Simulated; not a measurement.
A plane-wave DFT run (scalar-relativistic PAW potentials unless the input names others): input and command.

```yaml
crystal:
  lattice:
    - [0.0, 3.0839990469, 3.0839990469]
    - [3.0839990469, 0.0, 3.0839990469]
    - [3.0839990469, 3.0839990469, 0.0]
  atoms:
    - { symbol: "Y", position: [0.0, 0.0, 0.0] }
    - { symbol: Te, position: [0.5, 0.5, 0.5] }
basis:
  ecutwfc: 420
kpoints:
  mp_grid: { grid: [8, 8, 8] }
hamiltonian:
  xc: scan0x
scf:
  occupations: { method: gaussian, width: 0.1 }
  max_iter: 60
output:
  forces: true
  eigenvalues: true
  stress: true
```

```bash
dft run input.yaml --threads 2 --pin off --max-ram 5120MiB --backend cpu --events-out ev --progress --plain --runs-dir out
```

Problem. What is wrong with this input?

Solution. The program refuses it, because of an unknown functional (hamiltonian.xc: "pbe0" → "scan0x"). With the sound run's settings it is accepted.

Abridged log:
```
Error: YAML parse error: error: line 14 column 7: hamiltonian.xc: unknown variant `scan0x`, expected one of `lda`, `lda-pw`, `pw92`, `pbe`, `pbesol`, `rpbe`, `revpbe`, `blyp`, `pbe0`, `revpbe0`, `b3lyp`, `b3lyp5`, `hse06`, `wpbeh`, `hiss`, `lc_wpbe`, `cam_b3lyp`, `hf`, `r2scan`, `r2scanh`, `r2scan0`, `r2scan50`
  --> <input>:14:7
   |
12 |   mp_grid: { grid: [8, 8, 8] }
13 | hamiltonian:
14 |   xc: scan0x
   |       ^ hamiltonian.xc: unknown variant `scan0x`, expected one of `lda`, `lda-pw`, `pw92`, `pbe`, `pbesol`, `rpbe`, `revpbe`, `blyp`, `pbe0`, `revpbe0`, `b3lyp`, `b3lyp5`, `hse06`, `wpbeh`, `hiss`, `lc_wpbe`, `cam_b3lyp`, `hf`, `r2scan`, `r2scanh`, `r2scan0`, `r2scan50`
15 | scf:
16 |   occupations: { method: gaussian, width: 0.1 }
   |
```